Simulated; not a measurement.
How the vibrations of LiB change with volume

All numbers below come from DFT PBEsol, scalar-relativistic, plane waves, PAW. Settings: 420 eV plane-wave cutoff, Γ-centred 12×12×14 mesh, Fermi-Dirac smearing of 0.15 eV. No spin polarisation. Phonons by linear response, acoustic sum rule imposed.

The cell, relaxed at this level:
```xyz
4
Lattice="3.9871 0.0000 0.0000 -1.9935 3.4529 0.0000 0.0000 0.0000 3.1079" Properties=species:S:1:pos:R:3 pbc="T T T"
Li    0.0000    2.3019    0.7770
Li    1.9935    1.1510    2.3309
B     0.0000    0.0000    0.7770
B     0.0000    0.0000    2.3309
```

In a metal, frequencies depend on the k mesh and the smearing, soft modes most.

Cells at 0.98 and 1.02 times the equilibrium volume were relaxed in shape and atoms as far as symmetry leaves them free; γ = −d ln ν / d ln V, modes matched by rank.

Q: Give the optical frequencies at Γ (cm⁻¹) at the three volumes and the mode Grüneisen parameters.

A:
```csv
0.98 V,V,1.02 V,γ,degeneracy
107i,104i,101i,–,1
261,255,250,1.07,1
339,335,330,0.68,2
422,406,391,1.90,2
563,553,543,0.89,2
1424,1408,1393,0.55,1
```

i marks imaginary modes: the cell is unstable against these displacements at all three volumes, and γ isn't given for them.

Q: What pressures hold the two strained cells, and what bulk modulus follows?

A: 1.22 GPa at 0.98 V and -1.11 GPa at 1.02 V, so B = −dP/d ln V ≈ 58 GPa.

Cost: 6 runs of about 2.4 core-minutes in all, on Intel Xeon Platinum 8488C (Sapphire Rapids) (shared hosts).